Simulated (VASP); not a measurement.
# CsH (Pm-3m) in VASP: a series of runs, part 2 of 2

VASP 6.6.1. Earlier steps stand in the parts before.

## 4. Single point, PBE

Input file INCAR:

```
SYSTEM = CsH
  PREC = Accurate
  ENCUT = 520
  EDIFF = 1E-6
  ISMEAR = -1
  SIGMA = 0.04
  LREAL = .False.
  LASPH = .True.
  NELM = 60
  ALGO = Fast
  ISIF = 2
  LWAVE = .False.
  LCHARG = .True.
  GGA = PE
  LELF = .True.
  LVHAR = .True.
  NBANDS = 12
```

Input file KPOINTS:

```
regular mesh
0
Gamma
  4 4 4
  0 0 0
```

Input file POSCAR:

```
CsH
1.0
    3.8184085400      0.0000000000      0.0000000000
    0.0000000000      3.8184085400      0.0000000000
    0.0000000000      0.0000000000      3.8184085400
Cs H
1 1
Direct
    0.0000000000      0.0000000000      0.0000000000
    0.5000000000      0.5000000000      0.5000000000
```

Potentials or basis: VASP PAW PBE potentials, release 64 (Cs_sv, H).

Command:

```bash
> cat potpaw_PBE.64/Cs_sv/POTCAR potpaw_PBE.64/H/POTCAR > POTCAR
> mpirun -np 1 vasp_std > vasp.out
```

OUTCAR:

```text
SYSTEM = CsH
   PREC = Accurate
   ENCUT = 520
   EDIFF = 1E-6
   ISMEAR = -1
   LREAL = .False.
   LASPH = .True.
   NELM = 60
   ISIF = 2
   GGA = PE

 ion  position               nearest neighbor table
   1  0.000  0.000  0.000-
   2  0.500  0.500  0.500-

  LATTYP: Found a simple cubic cell.
 ALAT       =     3.8184085400

  Lattice vectors:

 A1 = (   3.8184085400,   0.0000000000,   0.0000000000)
 A2 = (   0.0000000000,   3.8184085400,   0.0000000000)
 A3 = (   0.0000000000,   0.0000000000,   3.8184085400)

Analysis of symmetry for initial positions (statically):
=====================================================================
 Subroutine PRICEL returns:
 Original cell was already a primitive cell.

 Routine SETGRP: Setting up the symmetry group for a
 simple cubic supercell.

 Subroutine GETGRP returns: Found 48 space group operations
 (whereof 48 operations were pure point group operations)
 out of a pool of 48 trial point group operations.

The static configuration has the point symmetry O_h .

Analysis of symmetry for dynamics (positions and initial velocities):
=====================================================================
 Subroutine PRICEL returns:
 Original cell was already a primitive cell.

 Routine SETGRP: Setting up the symmetry group for a
 simple cubic supercell.

 Subroutine GETGRP returns: Found 48 space group operations
 (whereof 48 operations were pure point group operations)
 out of a pool of 48 trial point group operations.

The dynamic configuration has the point symmetry O_h .

 Subroutine INISYM returns: Found 48 space group operations
 (whereof 48 operations are pure point group operations),
 and found     1 'primitive' translations

[... 101 lines left out ...]
  Fermi-wavevector in a.u.,A,eV,Ry     =   0.923689  1.745519 11.608509  0.853201
  Thomas-Fermi vector in A             =   2.049353
   LORBIT       =      0    0 simple, 1 ext, 2 COOP (PROOUT), +10 PAW based schemes
   GGA     = PE    functional components
   LHFCALC =     F    Hartree Fock is set to
   AEXX    =    0.0000 exact exchange contribution
   IVDW    =     0    specifies the selected vdW correction
   LEPSILON=     F    determine dielectric tensor
   LRPA    =     F    only Hartree local field effects (RPA)
 non-spin polarized calculation
 RMM-DIIS sequential band-by-band and
  energy-cutoff  :      520.00
  volume of cell :       55.67
 maximum number of plane-waves:      1516
   NGX = 15   NGY = 15   NGZ = 15

 number of electron      10.0000000 magnetization

 Free energy of the ion-electron system (eV)
  ---------------------------------------------------
  ext. energy  EPLUGINS =         0.00000000
  ---------------------------------------------------
  free energy    TOTEN  =        -4.44342395 eV

  energy without entropy =       -4.44342395  energy(sigma->0) =       -4.44342395

 E-fermi :   1.5592     XC(G=0):  -7.9412

 val. band max:        0.7105816285   @ k =   0.5000   0.5000   0.5000
 cond. band min:       3.3426761210   @ k =   0.5000   0.0000   0.0000
 fundamental gap:      2.6320944925
 Fermi energy:         1.5592478246

 k-point     1 :       0.0000    0.0000    0.0000
  band No.  band energies     occupation
      1     -21.1334      2.00000
      2      -7.2119      2.00000
      3      -7.2119      2.00000
      4      -7.2119      2.00000
      5      -1.2712      2.00000
      6       4.0519      0.00000
      7       4.0519      0.00000
      8       7.8502      0.00000
      9      10.0905      0.00000
     10      10.0909      0.00000
     11      10.1053      0.00000
     12      11.1155      0.00000
[... 121 lines left out ...]
 k-point    10 :       0.5000    0.5000    0.5000
  band No.  band energies     occupation
      1     -20.6891      2.00000
      2      -8.1810      2.00000
      3      -8.1810      2.00000
      4      -8.1810      2.00000
      5       0.7106      2.00000
      6       3.4285      0.00000
      7       3.4285      0.00000
      8       3.4285      0.00000
      9      12.3838      0.00000
     10      12.3838      0.00000
     11      12.3847      0.00000
     12      12.3977      0.00000

------------------------ aborting loop because EDIFF is reached ----------------------------------------

  FORCE on cell =-STRESS in cart. coord.  units (eV):
  Direction    XX          YY          ZZ          XY          YZ          ZX
  --------------------------------------------------------------------------------------
  -------------------------------------------------------------------------------------
  Total        0.1504608      0.1504608      0.1504608     -0.0000000     -0.0000000      0.0000000
  in kB        4.3299875      4.3299875      4.3299875     -0.0000000     -0.0000000      0.0000000
  external PRESSURE =       4.3299875 kB  Pullay stress =       0.0000000 kB

 VOLUME and BASIS-vectors are now :
 -----------------------------------------------------------------------------
  energy-cutoff  :      520.00
  volume of cell :       55.67
      direct lattice vectors                 reciprocal lattice vectors
     3.818408540  0.000000000  0.000000000     0.261889211  0.000000000  0.000000000
     0.000000000  3.818408540  0.000000000     0.000000000  0.261889211  0.000000000
     0.000000000  0.000000000  3.818408540     0.000000000  0.000000000  0.261889211

 POSITION                                       TOTAL-FORCE (eV/Angst)
 -----------------------------------------------------------------------------------
      0.00000      0.00000      0.00000         0.000000      0.000000      0.000000
      1.90920      1.90920      1.90920         0.000000      0.000000      0.000000
 -----------------------------------------------------------------------------------
    total drift:                                0.000000      0.000000      0.000000

  FREE ENERGIE OF THE ION-ELECTRON SYSTEM (eV)
  ---------------------------------------------------
  free  energy   TOTEN  =        -4.4434239542 eV

  energy  without entropy=       -4.4434239542  energy(sigma->0) =       -4.44342395
```

OSZICAR:

```text
N       E                     dE             d eps       ncg     rms          rms(c)
DAV:   1     0.423094242303E+02    0.42309E+02   -0.41960E+03   240   0.709E+02
DAV:   2    -0.196863494027E+01   -0.44278E+02   -0.41235E+02   296   0.112E+02
DAV:   3    -0.518313451802E+01   -0.32145E+01   -0.32104E+01   284   0.324E+01
DAV:   4    -0.520458308054E+01   -0.21449E-01   -0.21447E-01   288   0.306E+00
DAV:   5    -0.520465394101E+01   -0.70860E-04   -0.70860E-04   292   0.187E-01    0.352E+00
RMM:   6    -0.457313045977E+01    0.63152E+00   -0.23049E-01   240   0.173E+00    0.145E+00
RMM:   7    -0.443618944078E+01    0.13694E+00   -0.22547E-01   260   0.174E+00    0.569E-01
RMM:   8    -0.444615107558E+01   -0.99616E-02   -0.85639E-03   254   0.513E-01    0.214E-01
RMM:   9    -0.444338915106E+01    0.27619E-02   -0.55218E-03   272   0.296E-01    0.225E-02
RMM:  10    -0.444343695409E+01   -0.47803E-04   -0.40760E-04   275   0.104E-01    0.241E-02
RMM:  11    -0.444342408959E+01    0.12864E-04   -0.33330E-05   267   0.335E-02    0.439E-03
RMM:  12    -0.444342395424E+01    0.13535E-06   -0.49368E-06   244   0.113E-02
   1 F= -.44434240E+01 E0= -.44434240E+01  d E =-.170493E-10
```

Run time: 6.4 s. Hardware: 1 thread of Intel Xeon Platinum 8259CL at 2.50GHz (Skylake/Cascade Lake), shared host; peak memory 0.15 GiB.

Results:

| Property | Result |
| --- | --- |
| Free energy | -4.4434 eV |
| Pressure | 0.4 GPa |
| Band gap on the k mesh | 2.63 eV, indirect (least direct gap 2.72 eV) |

Levels at points of the mesh, in eV from the valence-band top:
```csv
k point,band 1,band 2,band 3,band 4,band 5,band 6,band 7,band 8,band 9,band 10
"(0.00, 0.00, 0.00)",-21.84,-7.92,-7.92,-7.92,-1.98,3.34,3.34,7.14,9.38,9.38
"(0.50, 0.00, 0.00)",-21.69,-9.43,-7.77,-7.77,-0.26,2.63,4.12,6.08,6.08,9.67
"(0.50, 0.50, 0.00)",-21.54,-9.12,-9.12,-7.63,-1.25,4.41,6.29,6.83,6.83,7.00
"(0.50, 0.50, 0.50)",-21.40,-8.89,-8.89,-8.89,0.00,2.72,2.72,2.72,11.67,11.67
```

Caveat: spin-orbit coupling is left out, which moves the levels of the heavy elements.

## 5. The runs side by side

| cell | k mesh | smearing | gap on the mesh (eV) | pressure (GPa) |
| --- | --- | --- | --- | --- |
| volume scaled by 1.06 | 7 × 7 × 7 | fermi-dirac 0.05 eV | 2.90 | -0.3 |
| volume scaled by 0.94 | 7 × 7 × 7 | fermi-dirac 0.05 eV | 3.18 | 1.4 |
| as given | 4 × 4 × 4 | fermi-dirac 0.04 eV | 2.63 | 0.4 |

Alike in all rows: task single point; level PBE; potentials or basis VASP PAW PBE potentials, release 64 (Cs_sv, H); no spin polarisation; cutoff (eV) 520.

Caveats: spin-orbit coupling is left out, which moves the levels of the heavy elements; an odd mesh through Γ misses points on the zone boundary, where band edges often lie (some runs).

Absolute energies hang on the potentials; compare differences alone.
